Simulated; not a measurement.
Density of states of HgPd (P4/mmm, a = 3.010 Å, b = 3.010 Å, c = 3.742 Å, α = 90.00°, β = 90.00°, γ = 90.00°), in states per eV and primitive cell, averaged over bins of 0.4 eV. Method: DFT PBEsol, scalar-relativistic, plane waves, PAW.

Settings: cutoff 420 eV, Γ-centred mesh 14×14×12 on the computed 2-atom cell, Gaussian smearing of 0.10 eV; no spin polarisation.

The cell is relaxed at this level. The states (both spins) are summed by tetrahedra on a 21×21×18 mesh at the self-consistent density. Energies are bin centres; the table starts no lower than −8 eV and ends at 6 eV, or lower where the solved bands end.

It is a metal at this level.

```tsv
E − E_F (eV)	total	Pd 4d	Hg 5d	Hg 6s
-7.85	6.02	0.37	5.26	0.31
-7.45	5.35	0.35	4.78	0.17
-7.05	5.96	0.29	5.48	0.15
-6.65	3.44	0.14	3.03	0.25
-6.25	1.04	0.09	0.65	0.27
-5.85	0.79	0.12	0.37	0.27
-5.45	0.46	0.13	0.10	0.19
-5.05	0.53	0.19	0.11	0.17
-4.65	0.70	0.30	0.16	0.17
-4.25	0.86	0.46	0.17	0.15
-3.85	1.00	0.73	0.11	0.06
-3.45	3.14	2.71	0.16	0.04
-3.05	3.66	3.22	0.19	0.05
-2.65	3.94	3.46	0.23	0.06
-2.25	3.24	2.92	0.12	0.06
-1.85	4.86	4.41	0.22	0.09
-1.45	3.07	2.68	0.15	0.11
-1.05	0.94	0.65	0.03	0.10
-0.65	0.57	0.26	0.02	0.09
-0.25	0.49	0.17	0.02	0.08
0.15	0.58	0.17	0.01	0.08
0.55	0.79	0.20	0.01	0.08
0.95	0.67	0.13	0.01	0.09
1.35	0.63	0.09	0.01	0.11
1.75	0.54	0.06	0.01	0.09
2.15	0.49	0.05	0.01	0.06
2.55	0.53	0.05	0.00	0.07
2.95	0.60	0.05	0.00	0.08
3.35	0.63	0.04	0.00	0.08
3.75	0.62	0.03	0.00	0.07
4.15	0.65	0.03	0.00	0.06
4.55	0.63	0.02	0.00	0.05
4.95	0.64	0.02	0.00	0.04
5.35	0.58	0.01	0.00	0.02
5.75	0.61	0.01	0.00	0.02
```

The columns after the total are the Löwdin projections on the occupied valence shells of the potentials. The rest of the total lies in shells that are empty in the free atom, which aren't projected, and between the atoms.

Spin-orbit coupling is left out, which matters for the bands of heavy elements.

Time and hardware: 3 timed runs behind this took 1.6 to 36 s of wall time each, on 1 to 4 threads of Arm Neoverse V2 (where recorded). Among them: PBEsol single point, 36 s on one thread. Launch command of the longest: `dft run input.yaml --threads 1 --pin off --max-ram 2560MiB --backend cpu --events-out ev --progress --plain --runs-dir out`. Some hosts were shared, so the times are rough. The program was a development build.
